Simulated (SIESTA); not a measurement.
Crystal: Ni3Pt.

```
Pt Ni
1.0
     3.62457    0.00000    0.00000
     0.00000    3.62457    0.00000
     0.00000    0.00000    3.62457
Pt Ni
1 3
Direct
  0.00000 0.00000 0.00000
  0.50000 0.50000 0.00000
  0.00000 0.50000 0.50000
  0.50000 0.00000 0.50000
```

The cell comes from a database or a generator and needn't be the stable form of this composition.

Alike in all runs: program SIESTA 5.4.2; functional PBEsol; potentials or basis PseudoDojo 0.4 standard (PBEsol files); basis DZP (energy shift 0.003 Ry; two zetas on semicore shells); grid cutoff 800 Ry; energy shift 0.003 Ry; k mesh 7 × 7 × 7; occupations fermi-dirac, width 0.05 eV.

Starts and where they ended:

```csv
start,free energy over the lowest (meV/atom),net moment (μB),site or absolute moments (μB),gap
"collinear spin, ferromagnetic start of up to 1 μB",0.0,2.15,Pt +0.27; Ni +0.63,none (metal or under the smearing width)
"collinear spin, antiferromagnetic start of up to 1 μB",0.0,2.15,Pt +0.27; Ni +0.63,none (metal or under the smearing width)
"collinear spin, zero start",26.6,0.00,-,none (metal or under the smearing width)
"collinear spin, fm_larger start of up to 2.5 μB",0.0,2.15,Pt +0.27; Ni +0.63,none (metal or under the smearing width)
```

The spin-polarised runs without a constraint all converged, yet they end up to 27 meV/atom apart: a converged run can sit in a state that isn't the lowest. A still lower state may exist.

Caveats: the basis of atomic orbitals isn't converged, which shifts pressures, moduli and gaps.

Run times: 4 timed runs behind this (PBEsol single point; inputs of 4 atoms) needed 1.9 to 6.1 min of wall time each, on one thread of Arm Neoverse V2. Launch command of the longest: `siesta < Ni3Pt.fdf > Ni3Pt.out 2>&1`. The hosts were shared, so the times are rough.
